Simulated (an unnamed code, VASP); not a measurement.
**MgTe: VASP beside the unnamed code**

```
CELL_PARAMETERS angstrom
4.71870 -0.01253 0.04145
-2.37020 3.97927 -0.06574
0.06752 -0.08467 7.70278
ATOMIC_POSITIONS crystal
Mg 0.33552 0.66321 0.99743
Mg 0.66762 0.33729 0.49673
Te 0.33159 0.67014 0.37134
Te 0.66527 0.32936 0.87449
```

Change from the starting cell: all atoms moved at random, cell strained at random.

Alike in both runs: task single point; functional PBEsol; k mesh 9 × 9 × 4; occupations gaussian, width 0.02 eV; no spin polarisation.

```csv
,VASP,unnamed code
version,VASP 6.6.1,unnamed code
potentials or method,"VASP PAW PBE potentials, release 64 (Mg, Te)","scalar-relativistic, plane waves, PAW"
plane-wave cutoff (eV),520,420
valence electrons in the cell,16,52
```

VASP gave:

```
gap on the k mesh at the Fermi level (eV)       : 1.98
least direct gap on the mesh (eV)               : 1.98
pressure (GPa)                                  : -2.3
largest component of the traceless stress (GPa) : 0.87
rms of the force components (eV/Å)              : 0.089
```

Question: Estimate the unnamed code's values.

Answer: gap on the k mesh at the Fermi level (eV): 1.98; least direct gap on the mesh (eV): 1.98; pressure (GPa): -2.4; largest component of the traceless stress (GPa): 0.86; rms of the force components (eV/Å): 0.088.

Atom by atom the forces differ by 0.001 eV/Å (rms over components). The two sets of potentials don't hold the same shells in valence.

Caveats: the PAW data sets were made with another functional, which shifts forces and pressure a little (VASP); spin-orbit coupling is left out, which moves the levels of the heavy elements.

Time and hardware:

|  | VASP | unnamed code |
| --- | --- | --- |
| wall time | not given | 129 s |
| run on | 1 core | 1 thread |
| processor | Intel Xeon 6975P-C (Granite Rapids) | not recorded |
| launch command | `mpirun -np 1 vasp_std > vasp.out` | `dft run input.yaml --threads 1 --pin off --max-ram 1331MiB --backend cpu --events-out ev --progress --plain --runs-dir out` |

Each run was timed once on a host shared with other jobs, which can slow it. A run may also have computed things that aren't shown. The unnamed code was a development build. These times show the scale of the cost.
